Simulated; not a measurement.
The system is TiAu.

```
Au Ti
1.0
     2.98648    0.00000    0.00000
    -1.49324    2.58636    0.00000
     0.00000    0.00000    4.55402
Au Ti
1 1
Direct
  0.33333 0.66667 0.50000
  0.00000 0.00000 0.00000
```

Measurements of this composition are mostly on another form, of space group No. 51.

* Program: an electronic-structure code
* Task: relaxation of cell and atoms
* Functional: PBEsol
* Potentials or basis: all-electron LAPW, scalar-relativistic
* Basis error allowed: 0.001 eV/atom
* k mesh: 10 × 10 × 6
* Occupations: fermi-dirac, width 0.05 eV
* Spin: no spin polarisation

At the start: volume 17.59 Å³/atom.

How do energy, volume and symmetry change on relaxing?

Over 6 steps the energy falls by 25.6 meV/atom and the volume is 16.52 Å³/atom (-6.1 %); space group P-6m2 (No. 187, to 0.05 Å).

Step by step:
```
step  energy change (eV)  largest force (eV/Å)  volume (Å³)
   1              0.0000                0.0000        35.18
   2             -0.0476                0.0000        33.44
   3             -0.0499                0.0000        33.05
   4             -0.0505                0.0000        33.02
   5             -0.0511                0.0000        33.04
   6             -0.0511                0.0000        33.04
```

Final structure:
```
Au Ti
1.0
     2.88850    0.00000    0.00000
    -1.44425    2.50152    0.00000
     0.00000    0.00000    4.57204
Au Ti
1 1
Direct
  0.33333 0.66667 0.50000
  0.00000 0.00000 0.00000
```

Time and hardware: the PBEsol cell relaxation behind this (2 atoms in its input) took 4.5 min on one thread of Intel Xeon at 2.5 GHz (Skylake/Cascade Lake), with a peak memory of 0.39 GiB. Launch command: `dft run input.yaml --threads 1 --pin off --max-ram 3072MiB --backend cpu --events-out ev --progress --plain --runs-dir out`. The host was shared with other jobs. The program was a development build.
